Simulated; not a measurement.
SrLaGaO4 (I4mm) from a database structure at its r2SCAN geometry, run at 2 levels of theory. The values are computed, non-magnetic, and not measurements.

The PBE+SOC input:
```yaml
crystal:
  lattice:
    - [-1.9244412104, 1.9244412104, 6.2863425494]
    - [1.9244412104, -1.9244412104, 6.2863425494]
    - [1.9244412104, 1.9244412104, -6.2863425494]
  atoms:
    - { symbol: Sr, position: [0.6419042132, 0.6419042132, 0.0] }
    - { symbol: La, position: [0.3583096651, 0.3583096651, 0.0] }
    - { symbol: Ga, position: [0.0066038812, 0.0066038812, 0.0] }
    - { symbol: O, position: [0.9949925348, 0.4949925348, 0.5] }
    - { symbol: O, position: [0.4949925348, 0.9949925348, 0.5] }
    - { symbol: O, position: [0.8351206899, 0.8351206899, 0.0] }
    - { symbol: O, position: [0.168076481, 0.168076481, 0.0] }
kpoints:
  mp_grid: { grid: [10, 10, 10] }
  band_path:
    path:
      - [0.0, 0.0, 0.0]
      - [0.0, 0.0, 0.5]
      - [0.25, 0.25, 0.25]
      - [0.0, 0.5, 0.0]
      - [0.5, 0.5, -0.5]
      - [0.2734289713, 0.7265710287, -0.2734289713]
      - [-0.2734289713, 0.2734289713, 0.2734289713]
      - [-0.0468579426, 0.0468579426, 0.5]
      - [0.5, 0.5, -0.0468579426]
      - [-0.125, 0.125, 0.125]
    npoints: 1
hamiltonian:
  xc: pbe
scf:
  occupations: { method: fixed }
  n_extra_bands: 10
magnetization:
  noncollinear: true
  spin_orbit: true
output:
  forces: true
  stress: true
  eigenvalues: true
  write_density: true
  write_potential: true
  elf: true
  volumetric_format: npy
```

Main results, then, where recorded, the levels near the gap in eV from the Fermi energy (columns number the bands from 0), one row a point of the path (Γ, X, P, N, M, S, S₀, R, G, S₀–Γ (0.54)):
```
Crystal: 7 atoms, lattice volume = 93.125 Å³
Symmetry: 8 space group operations + 8 with time reversal
Magnetic group: BNS 107.228 (UNI 888)
```
```
Basis set: ecut = 420 eV, 1833 PW (Γ), FFT grids on a1−a2, a2, a1+a3
k-points: 102 of 1000 (time reversal used)
SCF converged after 12 iterations
Free energy (F): -15861.991418 eV
Fermi energy:    9.972079 eV
--- Forces (eV/Å), atoms counted from 1 ---
  atom   1  Sr      0.00000      0.00000      0.08467
  atom   2  La      0.00000      0.00000    -0.06092
  atom   3  Ga      0.00000      0.00000      0.01319
  atom   4  O       0.00000      0.00000    -0.07167
  atom   5  O       0.00000      0.00000    -0.07167
  atom   6  O       0.00000      0.00000    -0.17665
  atom   7  O       0.00000      0.00000      0.28302
--- Stress (GPa, compression-positive) ---
        4.068783       0.000000       0.000000
        0.000000       4.068783       0.000000
        0.000000       0.000000       3.311092
  P = ⅓ Tr σ = 3.8162 GPa (38.162 kbar)
```
```tsv
band_50	band_51	band_52	band_53	band_54	band_55	band_56	band_57	band_58	band_59	band_60	band_61	band_62	band_63
-0.694	-0.694	-0.311	-0.311	-0.234	-0.234	-0.155	-0.155	3.750	3.750	4.181	4.181	4.725	4.725
-0.278	-0.278	-0.166	-0.166	-0.135	-0.135	-0.075	-0.075	4.528	4.528	4.656	4.656	4.704	4.704
-0.364	-0.364	-0.346	-0.346	-0.136	-0.136	-0.075	-0.075	4.545	4.545	4.686	4.686	4.722	4.722
-0.989	-0.989	-0.666	-0.666	-0.332	-0.332	-0.287	-0.287	4.526	4.526	4.676	4.676	4.726	4.726
-0.610	-0.610	-0.569	-0.569	-0.301	-0.301	-0.193	-0.193	3.290	3.290	4.479	4.479	4.576	4.576
-0.927	-0.926	-0.766	-0.734	-0.416	-0.403	-0.132	-0.128	4.492	4.516	4.660	4.683	4.717	4.732
-0.927	-0.926	-0.766	-0.734	-0.416	-0.403	-0.132	-0.128	4.492	4.516	4.660	4.683	4.717	4.732
-0.283	-0.281	-0.228	-0.228	-0.182	-0.179	-0.099	-0.098	4.522	4.546	4.648	4.665	4.708	4.712
-0.283	-0.281	-0.228	-0.228	-0.182	-0.179	-0.099	-0.098	4.522	4.546	4.648	4.665	4.708	4.712
-1.021	-1.014	-0.814	-0.811	-0.661	-0.659	-0.038	0.011	4.077	4.109	4.686	4.718	4.762	4.774
```

With PBE+SOC the valence top lies at S₀–Γ (0.54 of the way from S₀) and the conduction bottom at M, 3.28 eV higher; the smallest vertical gap, at M, is 3.48 eV.

Q: In the first input these blocks are replaced (the band path and keys that only write files left aside):
```yaml
kpoints:
  mp_grid: { grid: [6, 6, 6] }
hamiltonian:
  xc: pbe0
scf:
  occupations: { method: fixed }
  n_extra_bands: 5
```
(magnetization left out)
What comes out?

A:
```
Basis set: ecut = 420 eV, 1833 PW (Γ), FFT grids on a1+a3, a2+a3, a3
k-points: 30 of 216 (time reversal used)
hybrid outer 1: dexx = +5.625e-2 eV, tail = 1.53e-4 eV
hybrid outer 2: dexx = +4.386e-6 eV, tail = 4.51e-8 eV, Δε = 3.70e-3 eV, ΔF = 1.13e-2 eV/Å
hybrid outer 3: dexx = +1.893e-9 eV, tail = 1.12e-9 eV, Δε = 6.84e-5 eV, ΔF = 2.06e-4 eV/Å
hybrid SCF converged: 3 outer / 15 inner (+3 warm-up)
Free energy (F): -15862.219275 eV
Fermi energy:    8.471493 eV
--- Forces (eV/Å), atoms counted from 1 ---
  atom   1  Sr      0.00000      0.00000      0.00413
  atom   2  La      0.00000      0.00000      0.08490
  atom   3  Ga      0.00000      0.00000      0.03523
  atom   4  O       0.00000      0.00000    -0.08076
  atom   5  O       0.00000      0.00000    -0.08076
  atom   6  O       0.00000      0.00000    -0.02756
  atom   7  O       0.00000      0.00000      0.06480
--- Stress (GPa, compression-positive) ---
       -0.729648       0.000000       0.000000
        0.000000      -0.729648       0.000000
        0.000000       0.000000      -1.109050
  P = ⅓ Tr σ = -0.8561 GPa (-8.561 kbar)
```
```tsv
band_25	band_26	band_27	band_28	band_29	band_30	band_31
-0.756	-0.209	-0.209	-0.106	6.194	6.631	7.439
-0.243	-0.132	-0.119	-0.001	7.257	8.069	8.349
-0.329	-0.329	-0.132	-0.001	7.634	7.634	8.349
-1.006	-0.659	-0.301	-0.274	8.043	8.102	8.500
-0.579	-0.579	-0.209	-0.209	5.560	6.915	7.706
-0.943	-0.750	-0.398	-0.091	7.789	8.282	8.445
-0.943	-0.750	-0.398	-0.091	7.789	8.282	8.445
-0.246	-0.207	-0.136	-0.048	7.312	8.000	8.451
-0.246	-0.207	-0.136	-0.048	7.312	8.000	8.451
-1.040	-0.806	-0.641	0.035	6.754	8.141	8.271
```
With PBE0 the valence top lies at S₀–Γ (0.54 of the way from S₀) and the conduction bottom at M, 5.52 eV higher; the smallest vertical gap, at M, is 5.77 eV. With the atoms held, the mean pressure is -0.9 GPa (compression positive). (The program warns that its thresholds are loose for a hybrid's stress.)

The hybrids run on coarser meshes, which limits their stresses and small splittings of levels.

Totals of different functionals, or with and without spin-orbit coupling, can't be compared.

Only the levels marked +SOC include spin-orbit coupling.

Timing: 5 timed runs behind this (inputs of 7 atoms) needed 17 s to 4.8 min of wall time each (median 86 s), on 4 threads of Arm Neoverse V2. Among them: PBE band structure, 17 s; PBE relaxation, 51 s; r2SCAN relaxation, 89 s; PBE0 single point, 4.8 min. Launch command: `dft run input.yaml --threads 4 --pin off --max-ram 5529MiB --backend cpu --events-out ev --progress --plain --runs-dir out`. Each time covers all that its run computed. The hosts were shared, so the times are rough. The program was a development build.
